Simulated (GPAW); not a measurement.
# YSe (Fm-3m) in GPAW: settings compared, part 2 of 2

GPAW 26.7.0. The steps go on from the part before.

## 3. Elastic constants, LDA, 23.19 Å³/atom

Input file run.py:

```python
import json
import numpy as np
import spglib
from ase import Atoms
from ase.constraints import FixSymmetry
from ase.filters import FrechetCellFilter
from ase.io import write
from ase.optimize import BFGS
from ase.stress import full_3x3_to_voigt_6_stress, voigt_6_to_full_3x3_strain, voigt_6_to_full_3x3_stress
from ase.units import GPa
from gpaw import GPAW, PW

atoms = Atoms(['Y', 'Se'],
              cell=[[0.0, 2.8515, 2.8515],
                    [2.8515, 0.0, 2.8515],
                    [2.8515, 2.8515, 0.0]],
              scaled_positions=[[0.5, 0.5, 0.5],
                                [0.0, 0.0, 0.0]],
              pbc=True)

calc = GPAW(mode=PW(600),
            xc='LDA',
            kpts={'size': (8, 8, 8), 'gamma': True},
            occupations={'name': 'fermi-dirac', 'width': 0.05},
            nbands=19,
            convergence={'density': 1e-06, 'eigenstates': 1e-09},
            maxiter=150,
            txt='gpaw.txt')
atoms.calc = calc
atoms.set_constraint(FixSymmetry(atoms))
BFGS(FrechetCellFilter(atoms), trajectory='relax.traj', logfile='-').run(fmax=0.005, steps=40)
atoms.set_constraint()
energy = atoms.get_potential_energy()
forces = atoms.get_forces()
stress = atoms.get_stress()
calc.write('gs.gpw')
write('result.traj', atoms)
print('Cell:', atoms.cell.cellpar().round(4))
print(atoms.get_scaled_positions().round(5))

gpts = tuple(int(n) for n in calc.get_number_of_grid_points())
cell = atoms.cell[:].T
dataset = spglib.get_symmetry((atoms.cell[:], atoms.get_scaled_positions(), atoms.numbers), symprec=1e-4)
rotations = [cell @ w @ np.linalg.inv(cell) for w in dataset['rotations']]
strains, clamped, relaxed = [], [], []
for v in [0, 3]:
    for e in (-0.01, 0.01):
        voigt = np.zeros(6)
        voigt[v] = e
        F = voigt_6_to_full_3x3_strain(voigt)
        a = atoms.copy()
        a.set_cell(atoms.cell[:] @ F, scale_atoms=True)
        c = GPAW(mode=PW(600),
                 xc='LDA',
                 kpts={'size': (8, 8, 8), 'gamma': True},
                 occupations={'name': 'fermi-dirac', 'width': 0.05},
                 nbands=19,
                 convergence={'density': 1e-06, 'eigenstates': 1e-09},
                 maxiter=150,
                 gpts=gpts,
                 txt=f'strain-{v}{e:+.3f}.txt')
        a.calc = c
        s0 = s1 = a.get_stress() - stress
        BFGS(a, logfile=None).run(fmax=0.003, steps=25)
        s1 = a.get_stress() - stress
        print(v, e, 'clamped', (s0 / GPa).round(3), 'relaxed', (s1 / GPa).round(3), flush=True)
        for R in rotations:  # images under the point group
            eps = R @ (F - np.eye(3)) @ R.T
            strains.append(full_3x3_to_voigt_6_stress(eps) * [1, 1, 1, 2, 2, 2])
            for s, rows in ((s0, clamped), (s1, relaxed)):
                rows.append(full_3x3_to_voigt_6_stress(R @ voigt_6_to_full_3x3_stress(s) @ R.T))

C0, C = (np.linalg.lstsq(np.array(strains), np.array(s), rcond=None)[0].T / GPa for s in (clamped, relaxed))
print('Clamped-ion Cij (GPa):')
print(C0.round(1))
print('Relaxed-ion Cij (GPa):')
print(C.round(1))
json.dump({'clamped': C0.tolist(), 'relaxed': C.tolist()}, open('elastic.json', 'w'))
```

Potentials or basis: the program's PAW data sets (release 1.2.1) made for this functional, pw.

The run is started by

```bash
$ OMP_NUM_THREADS=1 python run.py
```

gpaw.txt:

```text
__  _  _
 | _ |_)|_||  |
 |__||  | ||/\| - 26.7.0

Input parameters:
  mode=PW(ecut=600.0),
  convergence={'density': 1e-06, 'eigenstates': 1e-09},
  kpts=MonkhorstPack(size=(8, 8, 8), gamma=True),
  maxiter=150,
  nbands=19,
  occupations=Occupations(name='fermi-dirac', width=0.05),
  xc=XC(name='LDA')

Diagonalizing LCAO Hamiltonian
Converting LCAO to pw mode

                Y

       Se

Atoms  # Å, Bohr magnetons
|   | symbol |        x |        y |        z |    initial magnetic moments |
|---|--------|----------|----------|----------|-----------------------------|
| 0 |      Y | 2.851500 | 2.851500 | 2.851500 | ( 0.0000,  0.0000,  0.0000) |
| 1 |     Se | 0.000000 | 0.000000 | 0.000000 | ( 0.0000,  0.0000,  0.0000) |

Unit cell  # Å
| periodic |        x |        y |        z |  lengths |    angles |
|----------|----------|----------|----------|----------|-----------|
|      yes | 0.000000 | 2.851500 | 2.851500 | 4.032630 | 60.000000 |
|      yes | 2.851500 | 0.000000 | 2.851500 | 4.032630 | 60.000000 |
|      yes | 2.851500 | 2.851500 | 0.000000 | 4.032630 | 60.000000 |

Number of symmetries: 48
Symmetry operations  # r_c * U_cc + t_c -> r_c
|    | kind |            matrix            |
|----|------|------------------------------|
|  0 |  σ   |  1, 0, 0,  1, 0,-1,  1,-1, 0 |
|  1 |  C2  |  1, 0, 0,  1,-1, 0,  1, 0,-1 |
|  2 |  E   |  1, 0, 0,  0, 1, 0,  0, 0, 1 |
|  3 |  σ   |  1, 0, 0,  0, 0, 1,  0, 1, 0 |
|  4 |  C4  |  1, 0,-1,  1, 0, 0,  1,-1, 0 |
|  5 |  S6  |  1, 0,-1,  1,-1, 0,  1, 0, 0 |
|  6 |  σ   |  1, 0,-1,  0, 1,-1,  0, 0,-1 |
|  7 |  C3  |  1, 0,-1,  0, 0,-1,  0, 1,-1 |
|  8 |  S6  |  1,-1, 0,  1, 0, 0,  1, 0,-1 |
[... 171 lines left out ...]
SCF iterations
|iter     | |      energy | eigst |  dens |
|---------|-|-------------|-------|-------|
|iter:   1| |  -13.318737 | -0.18 |       |
|iter:   2| |  -13.300764 | -2.40 | -1.34 |
|iter:   3| |  -13.226656 | -2.54 | -1.38 |
|iter:   4| |  -13.226946 | -4.11 | -1.92 |
|iter:   5| |  -13.226998c| -4.58 | -2.31 |
|iter:   6| |  -13.227003c| -6.45 | -3.50 |
|iter:   7| |  -13.227004c| -7.32 | -3.95 |
|iter:   8| |  -13.227004c| -8.84 | -5.05 |
|iter:   9| |  -13.227004c| -9.64c| -5.78 |
|iter:  10| |  -13.227004c| -9.86c| -6.44c|

Converged in 10 steps
Energy contributions relative to reference atoms: (reference = -158005.060064)

Energy contributions:
  Kinetic:          11.583512
  Coulomb:         -10.379762
  Zero:             -0.191515
  External:          0.000000
  Xc:              -14.233313
  Entropy:          -0.011851
  Spinorbit:         0.000000
  ----------------------------
  Free energy:     -13.232929
  Extrapolated:    -13.227004
[... 26 lines left out ...]
No gap
No difference between direct/indirect transitions

Stress tensor  # eV/Ang^3
|        x |        y |        z |
|----------|----------|----------|
| 0.018573 | 0.000000 | 0.000000 |
| 0.000000 | 0.018573 | 0.000000 |
| 0.000000 | 0.000000 | 0.018573 |

Forces  # eV/Ang
|        x |       y |       z |
|----------|---------|---------|
| -0.00000 | 0.00000 | 0.00000 |  # Y    0
| -0.00000 | 0.00000 | 0.00000 |  # Se   1

Interpolating wave functions to new cell

                Y
[... 253 lines left out ...]
No gap
No difference between direct/indirect transitions

Stress tensor  # eV/Ang^3
|        x |        y |        z |
|----------|----------|----------|
| 0.013866 | 0.000000 | 0.000000 |
| 0.000000 | 0.013866 | 0.000000 |
| 0.000000 | 0.000000 | 0.013866 |

Forces  # eV/Ang
|       x |        y |       z |
|---------|----------|---------|
| 0.00000 |  0.00000 | 0.00000 |  # Y    0
| 0.00000 | -0.00000 | 0.00000 |  # Se   1

Interpolating wave functions to new cell

                Y
[... 253 lines left out ...]
No gap
No difference between direct/indirect transitions

Stress tensor  # eV/Ang^3
|         x |         y |         z |
|-----------|-----------|-----------|
| -0.000625 |  0.000000 |  0.000000 |
|  0.000000 | -0.000625 | -0.000000 |
|  0.000000 | -0.000000 | -0.000625 |

Forces  # eV/Ang
|       x |        y |        z |
|---------|----------|----------|
| 0.00000 | -0.00000 | -0.00000 |  # Y    0
| 0.00000 | -0.00000 | -0.00000 |  # Se   1

Interpolating wave functions to new cell

                Y
[... 200 lines left out ...]
SCF iterations
|iter     | |      energy | eigst |  dens |
|---------|-|-------------|-------|-------|
|iter:   1| |  -13.241686 | -3.77 |       |
|iter:   2| |  -13.241676 | -6.38 | -3.08 |
|iter:   3| |  -13.241623c| -5.71 | -3.12 |
|iter:   4| |  -13.241623c| -6.98 | -3.97 |
|iter:   5| |  -13.241623c| -7.89 | -4.33 |
|iter:   6| |  -13.241624c| -9.62c| -5.12 |
|iter:   7| |  -13.241624c|-10.50c| -5.75 |
|iter:   8| |  -13.241624c|-10.89c| -6.14c|

Converged in 8 steps
Energy contributions relative to reference atoms: (reference = -158005.060064)

Energy contributions:
  Kinetic:          15.366552
  Coulomb:         -13.392239
  Zero:             -0.202378
  External:          0.000000
  Xc:              -15.007636
  Entropy:          -0.011847
  Spinorbit:         0.000000
  ----------------------------
  Free energy:     -13.247547
  Extrapolated:    -13.241624
[... 26 lines left out ...]
No gap
No difference between direct/indirect transitions

Stress tensor  # eV/Ang^3
|        x |         y |         z |
|----------|-----------|-----------|
| 0.000019 |  0.000000 |  0.000000 |
| 0.000000 |  0.000019 | -0.000000 |
| 0.000000 | -0.000000 |  0.000019 |

Forces  # eV/Ang
|        x |       y |        z |
|----------|---------|----------|
|  0.00000 | 0.00000 | -0.00000 |  # Y    0
| -0.00000 | 0.00000 |  0.00000 |  # Se   1

# Writing to gs.gpw (mode='')
```

Run time: 4.1 min. Hardware: 1 thread of Arm Neoverse V1, shared host; peak memory 0.31 GiB.

Results:

| Property | Result |
| --- | --- |
| Free energy | -13.2475 eV |
| Relaxed volume | 22.40 Å³/atom |
| Relaxed cell | a = 3.987 Å, b = 3.987 Å, c = 3.987 Å, α = 60.00°, β = 60.00°, γ = 60.00° |
| Space group after relaxing (to 0.05 Å) | Fm-3m (No. 225) |
| Pressure after relaxing | 0.0 GPa |
| Band gap on the k mesh | none (metal or under the smearing width) |
| Elastic constants C11, C12, C44 | 222, 29, 10 GPa |
| Voigt bulk modulus | 93 GPa |
| Bulk modulus (Hill) | 93 GPa |
| Shear modulus (Hill) | 30 GPa |
| Young's modulus | 81 GPa |
| Poisson's ratio (from the elastic constants) | 0.35 |

Caveat: the density grid can change from cell to cell, which puts small steps into energies and stress; elastic constants of metals need much finer meshes, so these are rough.
